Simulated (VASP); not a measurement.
Input of a VASP 6.6.1 run:

INCAR

```
ALGO     = Normal         # electronic algorithm
EDIFF    = 1E-6           # SCF threshold, eV
ENCUT    = 520            # plane-wave cutoff, eV
GGA      = PE             # functional
ISIF     = 2              # what is computed and relaxed
ISMEAR   = 0              # smearing method
LASPH    = True           # aspherical terms in the spheres
LCHARG   = False          # write CHGCAR
LREAL    = False          # projectors in reciprocal space
LWAVE    = False          # write WAVECAR
NBANDS   = 17             # bands
NELM     = 80             # most SCF steps
PREC     = Accurate       # precision mode
SIGMA    = 0.1            # smearing width, eV
```

The input KPOINTS:

```
k-points
0
Gamma
  6 6 6
```

File POSCAR:

```
Na2S
1.0
    0.0000000000      3.2630000000      3.2630000000
    3.2630000000      0.0000000000      3.2630000000
    3.2630000000      3.2630000000      0.0000000000
Na S
2 1
Direct
    0.2500000000      0.2500000000      0.2500000000
    0.7500000000      0.7500000000      0.7500000000
    0.0000000000      0.0000000000      0.0000000000
```

Potentials or basis: VASP PAW PBE potentials, release 64 (Na_pv, S).

Command:

```sh
$ cat potpaw_PBE.64/Na_pv/POTCAR potpaw_PBE.64/S/POTCAR > POTCAR
$ mpirun -np 1 vasp_std > vasp.out
```

**Question.** What does it give for the band gap on the k mesh?

**Answer.** 2.51 eV, direct.

**Question.** Estimate the pressure.

**Answer.** 0.6 GPa.

The PBE single point behind this (3 atoms in its input) took 14 s on one MPI rank of Intel Xeon Platinum 8488C (Sapphire Rapids). The host was shared with other jobs, which can slow a run.
